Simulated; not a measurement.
Vibrational response of TaN at -1 GPa

These are results of DFT PBE, scalar-relativistic, plane waves, PAW, not measurements. Plane waves to 420 eV; Γ-centred k mesh 18×18×14; Fermi-Dirac smearing of 0.15 eV. No spin polarisation. Phonons by linear response, acoustic sum rule imposed.

The cell, relaxed at -1 GPa:
```
CELL_PARAMETERS angstrom
2.95355 0.00000 0.00000
-1.47678 2.55785 0.00000
0.00000 0.00000 2.89988
ATOMIC_POSITIONS crystal
Ta 0.33333 0.66667 0.50000
N 0.00000 0.00000 0.00000
```

In a metal, frequencies and elastic constants depend on the k mesh and the smearing, soft modes and shear constants most. Spin–orbit coupling is left out, which matters for heavy elements. A semilocal functional can close a gap that the real compound has.

Question: Is this structure stable against zone-centre distortions?

Answer: Yes, at Γ: no optical mode is imaginary. Strains and other wave vectors aren't tested by this run.

Question: List the optical modes at Γ (i marks imaginary ones).

Answer:
| frequency (cm⁻¹) | degeneracy |
| --- | --- |
| 508 | 2 |
| 527 | 1 |

This form isn't the usual stable structure of the compound.

Cost: 1 run of about 0.94 core-minutes, on Intel Xeon Platinum 8488C (Sapphire Rapids) (shared hosts).